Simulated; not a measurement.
## VO₂: field gradients at two levels of theory

Cell: a structure deposited in the COD, its atoms then relaxed with PBE in this cell.

Space group P2_1/c (No. 14); a = 5.3489, b = 4.5170, c = 5.3750 Å, β = 115.24°.

| site | Wyckoff | site symmetry | x | y | z |
| --- | --- | --- | --- | --- | --- |
| V | 4e | 1 | 0.2470 | 0.0061 | 0.2320 |
| O5 | 4e | 1 | 0.1019 | 0.7962 | 0.8970 |
| O9 | 4e | 1 | 0.4010 | 0.3029 | 0.0966 |

One atom of each set is listed.

First run. Computed with an electronic-structure code: DFT, PBE, plane waves and PAW, scalar-relativistic, collinear spin, 420 eV cutoff, Γ-centred 8×8×8 k-points, Fermi–Dirac smearing 0.05 eV. Start moments as typed (μB): 1 on each V, none on the rest.

```
site  V_zz (10²¹ V/m²)     η  m (μB)
   V             -0.80  0.45    0.81
  O5             -2.78  0.66   -0.05
  O9             -2.72  0.75   -0.04
```

Second run. The same atoms and settings, except that the functional is LDA.

Q: Given the first result, estimate the second.

A: 

```csv
site,V_zz,η,change of V_zz,m (μB)
V,-0.88,0.49,-0.08,0.78
O5,-2.55,0.72,+0.23,-0.03
O9,-2.53,0.71,+0.19,-0.03
```

The largest change of V_zz is on O5, from -2.78 to -2.55. In per cent, |V_zz| changes by -8 to -7 on O (all sites that start above 2). The absolute magnetisation of the cell goes from 4.8 to 4.5 μB.

The run finds no gap above 0.1 eV (a metal, or nearly one), so the gradients can move by 10 % or more with the k-mesh. Semilocal functionals can leave a metal where correlation in the d or f shell opens a gap in the real compound, and that would change the values at and beside V. All moments are parallel here, as the start or the cell imposes; many such compounds order antiparallel, where fields and spin densities carried over to other atoms largely cancel.
For the first run: At this cell the principal stresses reach 5 GPa in size with PBE, which can matter for small gradients. The magnetic order is the one that the run reached from its start moments, not necessarily the measured one.
For the second run: At this cell the LDA pressure is -12 GPa (principal stresses up to 17 GPa in size), so with LDA the cell would shrink if it were relaxed. The magnetic order is the one that the run reached from its start moments, not necessarily the measured one (the real compound may not order at all).

Of two timed runs behind this (inputs of 12 atoms), the shorter took 48 s of wall time and the longer 5.3 min, on 4 threads of AMD EPYC 7B13 (Zen 3). Launch command: `dft run input.yaml --threads 4 --pin off --max-ram 8192MiB --backend cpu --events-out ev --progress --plain --runs-dir out`. The hosts were shared, and the program was a development build.
